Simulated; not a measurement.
# MgSc: strong compression, part 2 of 2

How does MgSc answer strong compression? The runs shown use PAW. Its runs: atoms relaxed at the given volume (PAW); volume scaled by 1 (PAW); atoms relaxed at 0.75 of the volume (PAW); volume scaled by 0.75 (PAW); atoms relaxed at 0.65 of the volume (PAW); volume scaled by 0.65 (PAW); atoms relaxed at 0.4 of the volume (PAW); volume scaled by 0.4 (PAW).

DFT PBE; a Materials Project cell. The steps go on from the part before.

## Step 6: Atoms relaxed at 0.65 of the volume, PAW

The input, input.yaml:

```yaml
crystal:
  lattice:
    - [3.1153867045, 0.0, 0.0]
    - [0.0, 3.1153867045, 0.0]
    - [0.0, 0.0, 3.1153867045]
  atoms:
    - { symbol: Mg, position: [0.0, 0.0, 0.0] }
    - { symbol: Sc, position: [0.5, 0.5, 0.5] }
kpoints:
  mp_grid: { grid: [10, 10, 10] }
scf:
  occupations: { method: fermi_dirac, width: 0.05 }
hamiltonian:
  xc: pbe
  pseudopotentials: { kind: paw }
output:
  forces: true
  stress: true
relax:
  f_tol: 0.01
  max_steps: 30
```

Launch:

```bash
> dft run input.yaml --threads 1 --pin off --max-ram 2048MiB --backend cpu --events-out ev --progress --plain --runs-dir out
```

Standard output, shortened:

```text
Warning: output.stress: scf.convergence.dr2_threshold = 1e-7 eV (the SCF's general default) is looser than the 2e-10 eV advised for a printed stress (1e-10 eV for each atom of the cell: 2). What an SCF threshold leaves in a stress goes as its square root, and in the free energy as the [...]
Pseudopotentials: kind: paw
Pseudopotential: Mg, paw, valence charge 10, recommended cutoff 420 eV (normal)
Pseudopotential: Sc, paw, valence charge 11, recommended cutoff 420 eV (normal)
Functional definition: PBE
[...]
Crystal: 2 atoms, lattice volume = 30.237 Å³
Basis set: ecut = 420 eV, 619 PW (Γ), exchange–correlation on 48×48×48 points (8 copies of the dense FFT grid, shifted against one another)
Bands: 15, of which v1, the nominal top of the filled ones, is band 11 counted from 1 (10 counted from 0)
Symmetry: 48 space group operations
Space group: Pm-3m (ITA 221), of the structure as read, at distance tolerance 3.1e-5 Å
k-points: 56 of 1000
[...]
SCF iter   6: F=-4058.034512 eV  HF=-4058.034512 eV  |F-HF|=5.27e-10  |Δ(HF+E_count)|=   1.39e-8  Δρ=1.42e-6  dr2=1.79e-10  ethr=1.88e-10  ⟨swp⟩=2.6  Hψ=2914  notcnv=0
[...]
relax step   1: F+E_penalty+E_count = -4058.03451249 eV  Δ(F+E_penalty+E_count) = +0.000e0 eV  max|allowed force component| = 1.028e-29 eV/Å  Δτ_max = 0.0000 Å  (6 SCF iters, accepted)
SCF converged after 6 iterations
Free energy (F): -4058.034512 eV
[...]
E sigma→0 (E₀):  -4058.026095 eV
Entropy (-TS):   -0.016836 eV (-8.418 meV/atom)
Fermi energy:    12.685551 eV
[...]
--- Forces (eV/Å), atoms counted from 1 ---
  atom   1  Mg    -0.00000000    -0.00000000    -0.00000000
  atom   2  Sc     0.00000000    -0.00000000     0.00000000
[...]
--- Stress (GPa, compression-positive) ---
       44.746219       0.000000       0.000000
       -0.000000      44.746219       0.000000
        0.000000       0.000000      44.746219
  P = ⅓ Tr σ = 44.7462 GPa (447.462 kbar)
--- Relaxed structure (1 steps of the walk, 1 accepted, 0 SCFs on fresh bases) ---
  F+E_penalty+E_count = -4058.03451249 eV   max|allowed force component| = 1.028e-29 eV/Å
  atoms:
    - { symbol: Mg, position: [0.0, 0.0, 0.0] }
    - { symbol: Sc, position: [0.5, 0.5, 0.5] }
```

Run time: 1.8 s. Hardware: 1 thread of Arm Neoverse V1, shared host; peak memory 0.3 GiB.

Symmetry fixes every atom, so the forces vanish and nothing can move.

## Step 7: Volume scaled by 0.65, PAW

Edit input.yaml of step 6 so:

```diff
@@ -10,2 +10,13 @@
   mp_grid: { grid: [10, 10, 10] }
+  band_path:
+    path:
+      - [0.0, 0.0, 0.0]
+      - [0.0, 0.5, 0.0]
+      - [0.5, 0.5, 0.0]
+      - [0.0, 0.0, 0.0]
+      - [0.5, 0.5, 0.5]
+      - [0.0, 0.5, 0.0]
+      - [0.5, 0.5, 0.5]
+      - [0.5, 0.5, 0.0]
+    npoints: 6
 scf:
@@ -18,4 +29,4 @@
   stress: true
-relax:
-  f_tol: 0.01
-  max_steps: 30
+  eigenvalues: true
+  efg: { contact_densities: true }
+  populations: true
```

Launch:

```bash
> dft run input.yaml --threads 1 --pin off --max-ram 2048MiB --backend cpu --events-out ev --progress --plain --runs-dir out
```

Standard output, shortened:

```text
[...]
Pseudopotentials: kind: paw
Pseudopotential: Mg, paw, valence charge 10, recommended cutoff 420 eV (normal)
Pseudopotential: Sc, paw, valence charge 11, recommended cutoff 420 eV (normal)
Functional definition: PBE
[...]
Crystal: 2 atoms, lattice volume = 30.237 Å³
Basis set: ecut = 420 eV, 619 PW (Γ), exchange–correlation on 48×48×48 points (8 copies of the dense FFT grid, shifted against one another)
Bands: 15, of which v1, the nominal top of the filled ones, is band 11 counted from 1 (10 counted from 0)
Symmetry: 48 space group operations
Space group: Pm-3m (ITA 221), of the structure as read, at distance tolerance 3.1e-5 Å
k-points: 56 of 1000
[...]
SCF iter   1: F=—  HF=-4058.034905 eV  |F-HF|=—  |Δ(HF+E_count)|=         —  Δρ=2.02e-3  dr2=7.12e-4  ethr=1.77e-3  ⟨swp⟩=5.0  Hψ=3775  notcnv=0
[...]
--- Stress (GPa, compression-positive) ---
       44.746219       0.000000      -0.000000
       -0.000000      44.746219       0.000000
        0.000000       0.000000      44.746219
  P = ⅓ Tr σ = 44.7462 GPa (447.462 kbar)
--- PAW observables at the nuclei: V_zz in 10²¹ V/m², potentials from the cell's mean, atoms counted from 1 ---
  atom   1  Mg V_zz =    -0.000000   η = 0.0000   by run symmetry: forbidden
            electrostatic potential = -1108.174397 V   contact ρ = 7804.480876 e/Å³
  atom   2  Sc V_zz =    -0.000000   η = 0.0000   by run symmetry: forbidden
            electrostatic potential = -2372.703522 V   contact ρ = 48562.397165 e/Å³
--- Band table (eV; the first three rows and the last of 56) ---
  k-point 0: bands = ["-61.7961", "-35.8172", "-28.5444", "-28.5444", "-28.5444", "-14.3767", "-14.3767", "-14.3767", "5.5750", "12.0431", "12.0431", "16.5267", "16.5267", "16.5267", "20.4527"]
[...]
--- Löwdin populations: 2 sites ---
  site symbol       q [e]
     0     Mg      8.9926
     1     Sc     11.6275
  spilling = 0.018088 (of n_electrons = 21.000000)
```

Wall time 4.2 s (1 thread of Arm Neoverse V1, shared host); peak memory 0.34 GiB.

This run gives: pressure 44.75 GPa; no gap.

## Step 8: Atoms relaxed at 0.4 of the volume, PAW

The input, input.yaml:

```yaml
crystal:
  lattice:
    - [2.6498879303, 0.0, 0.0]
    - [0.0, 2.6498879303, 0.0]
    - [0.0, 0.0, 2.6498879303]
  atoms:
    - { symbol: Mg, position: [0.0, 0.0, 0.0] }
    - { symbol: Sc, position: [0.5, 0.5, 0.5] }
kpoints:
  mp_grid: { grid: [10, 10, 10] }
scf:
  occupations: { method: fermi_dirac, width: 0.05 }
hamiltonian:
  xc: pbe
  pseudopotentials: { kind: paw }
output:
  forces: true
  stress: true
  write_density: true
  write_potential: true
  elf: true
  volumetric_format: npy
relax:
  f_tol: 0.01
  max_steps: 30
```

Launch:

```bash
> dft run input.yaml --threads 1 --pin off --max-ram 2048MiB --backend cpu --events-out ev --progress --plain --runs-dir out
```

Standard output, shortened:

```text
Warning: output.stress: scf.convergence.dr2_threshold = 1e-7 eV (the SCF's general default) is looser than the 2e-10 eV advised for a printed stress (1e-10 eV for each atom of the cell: 2). What an SCF threshold leaves in a stress goes as its square root, and in the free energy as the [...]
Pseudopotentials: kind: paw
Pseudopotential: Mg, paw, valence charge 10, recommended cutoff 420 eV (normal)
Pseudopotential: Sc, paw, valence charge 11, recommended cutoff 420 eV (normal)
Functional definition: PBE
[...]
Crystal: 2 atoms, lattice volume = 18.607 Å³
Basis set: ecut = 420 eV, 365 PW (Γ), exchange–correlation on 36×36×36 points (8 copies of the dense FFT grid, shifted against one another)
Bands: 15, of which v1, the nominal top of the filled ones, is band 11 counted from 1 (10 counted from 0)
Symmetry: 48 space group operations
Space group: Pm-3m (ITA 221), of the structure as read, at distance tolerance 2.6e-5 Å
k-points: 56 of 1000
[...]
NSCF: frozen V_eff on 56 k-points
[...]
SCF converged after 6 iterations
Free energy (F): -4050.440328 eV
[...]
E sigma→0 (E₀):  -4050.434761 eV
Entropy (-TS):   -0.011133 eV (-5.567 meV/atom)
Fermi energy:    21.070547 eV
[...]
--- Forces (eV/Å), atoms counted from 1 ---
  atom   1  Mg    -0.00000000     0.00000000    -0.00000000
  atom   2  Sc     0.00000000     0.00000000    -0.00000000
[...]
--- Stress (GPa, compression-positive) ---
      207.099729       0.000000       0.000000
       -0.000000     207.099729       0.000000
       -0.000000       0.000000     207.099729
  P = ⅓ Tr σ = 207.0997 GPa (2070.997 kbar)
--- Band table (eV; the first three rows and the last of 56) ---
  k-point 0: bands = ["-53.8137", "-26.4402", "-20.5256", "-20.5256", "-20.5256", "-4.4998", "-4.4998", "-4.4998", "13.8832", "19.0800", "19.0800", "26.8933", "26.8933", "26.8933", "33.8608"]
[...]
--- Relaxed structure (1 steps of the walk, 1 accepted, 0 SCFs on fresh bases) ---
  F+E_penalty+E_count = -4050.44032786 eV   max|allowed force component| = 1.035e-30 eV/Å
  atoms:
    - { symbol: Mg, position: [0.0, 0.0, 0.0] }
    - { symbol: Sc, position: [0.5, 0.5, 0.5] }
```

Wall time 1.9 s (1 thread of Arm Neoverse V1, shared host); peak memory 0.29 GiB.

Symmetry fixes every atom, so the forces vanish and nothing can move.

In short: pressure 207.10 GPa; no gap.

## Step 9: Volume scaled by 0.4, PAW

Edit input.yaml of step 8 so:

```diff
@@ -10,2 +10,13 @@
   mp_grid: { grid: [10, 10, 10] }
+  band_path:
+    path:
+      - [0.0, 0.0, 0.0]
+      - [0.0, 0.5, 0.0]
+      - [0.5, 0.5, 0.0]
+      - [0.0, 0.0, 0.0]
+      - [0.5, 0.5, 0.5]
+      - [0.0, 0.5, 0.0]
+      - [0.5, 0.5, 0.5]
+      - [0.5, 0.5, 0.0]
+    npoints: 6
 scf:
@@ -18,8 +29,4 @@
   stress: true
-  write_density: true
-  write_potential: true
-  elf: true
-  volumetric_format: npy
-relax:
-  f_tol: 0.01
-  max_steps: 30
+  eigenvalues: true
+  efg: { contact_densities: true }
+  populations: true
```

Launch:

```bash
> dft run input.yaml --threads 1 --pin off --max-ram 2048MiB --backend cpu --events-out ev --progress --plain --runs-dir out
```

Standard output, shortened:

```text
[...]
Pseudopotentials: kind: paw
Pseudopotential: Mg, paw, valence charge 10, recommended cutoff 420 eV (normal)
Pseudopotential: Sc, paw, valence charge 11, recommended cutoff 420 eV (normal)
Functional definition: PBE
[...]
Crystal: 2 atoms, lattice volume = 18.607 Å³
Basis set: ecut = 420 eV, 365 PW (Γ), exchange–correlation on 36×36×36 points (8 copies of the dense FFT grid, shifted against one another)
Bands: 15, of which v1, the nominal top of the filled ones, is band 11 counted from 1 (10 counted from 0)
Symmetry: 48 space group operations
Space group: Pm-3m (ITA 221), of the structure as read, at distance tolerance 2.6e-5 Å
k-points: 56 of 1000
[...]
SCF iter   1: F=—  HF=-4050.437675 eV  |F-HF|=—  |Δ(HF+E_count)|=         —  Δρ=1.44e-2  dr2=1.44e-2  ethr=1.77e-3  ⟨swp⟩=5.3  Hψ=4080  notcnv=0
[...]
--- Stress (GPa, compression-positive) ---
      207.099730      -0.000000       0.000000
        0.000000     207.099730       0.000000
        0.000000       0.000000     207.099730
  P = ⅓ Tr σ = 207.0997 GPa (2070.997 kbar)
--- PAW observables at the nuclei: V_zz in 10²¹ V/m², potentials from the cell's mean, atoms counted from 1 ---
  atom   1  Mg V_zz =    +0.000000   η = 0.0000   by run symmetry: forbidden
            electrostatic potential = -1117.215991 V   contact ρ = 7811.447905 e/Å³
  atom   2  Sc V_zz =    +0.000000   η = 0.0000   by run symmetry: forbidden
            electrostatic potential = -2382.869756 V   contact ρ = 48568.938908 e/Å³
--- Band table (eV; the first three rows and the last of 56) ---
  k-point 0: bands = ["-53.8137", "-26.4402", "-20.5256", "-20.5256", "-20.5256", "-4.4998", "-4.4998", "-4.4998", "13.8832", "19.0800", "19.0800", "26.8933", "26.8933", "26.8933", "33.8608"]
[...]
--- Löwdin populations: 2 sites ---
  site symbol       q [e]
     0     Mg      8.7252
     1     Sc     12.0955
  spilling = 0.008541 (of n_electrons = 21.000000)
```

Wall time 3 s (1 thread of Arm Neoverse V1, shared host); peak memory 0.32 GiB.

In short: pressure 207.10 GPa; no gap.

At the corners of the path (eV, zero at the Fermi level):

```tsv
point	band 8	band 9	band 10	band 11	band 12	band 13	band 14
Γ	-25.57	-7.19	-1.99	-1.99	5.82	5.82	5.82
X	-25.46	-3.25	-1.06	-0.07	2.74	2.74	6.38
M	-25.28	-4.22	-0.35	2.94	2.94	2.95	2.95
Γ	-25.57	-7.19	-1.99	-1.99	5.82	5.82	5.82
R	-26.78	-2.58	-2.58	-2.58	8.40	8.40	8.84
X	-25.46	-3.25	-1.06	-0.07	2.74	2.74	6.38
R	-26.78	-2.58	-2.58	-2.58	8.40	8.40	8.84
M	-25.28	-4.22	-0.35	2.94	2.94	2.95	2.95
```

## Step 10: Side by side

| method | volume over the first | volume (Å³/atom) | pressure (GPa) | SCF cycles, all passes | time |
| --- | --- | --- | --- | --- | --- |
| PAW | 1 | 23.259 | 0.08 | 6 | 4.5 s |
| PAW | 0.75 | 17.444 | 23.69 | 6 | 3.7 s |
| PAW | 0.65 | 15.118 | 44.75 | 6 | 4.2 s |
| PAW | 0.4 | 9.304 | 207.10 | 6 | 3 s |

## Step 11: What came out

The summary covers parts 1 to 2.

| quantity | value |
| --- | --- |
| PAW pressure at 0.4 of the volume | 207.1 GPa |
| fitted bulk modulus at zero pressure (PAW) | 49 GPa |
| its pressure derivative | 3.57 |

By PAW the pressure climbs to 207 GPa at 0.4 of the first volume. One third-order Birch-Murnaghan curve follows these points (B₀ = 49 GPa, B′ = 3.57, misfit at most 0.16 GPa). A fit over so wide a range leans to the high pressures, so B₀ can be off by several per cent. No all-electron run checks these rows here, and frozen cores can fail under such compression. The ions are at rest, and the electrons smeared by 0.05 eV.
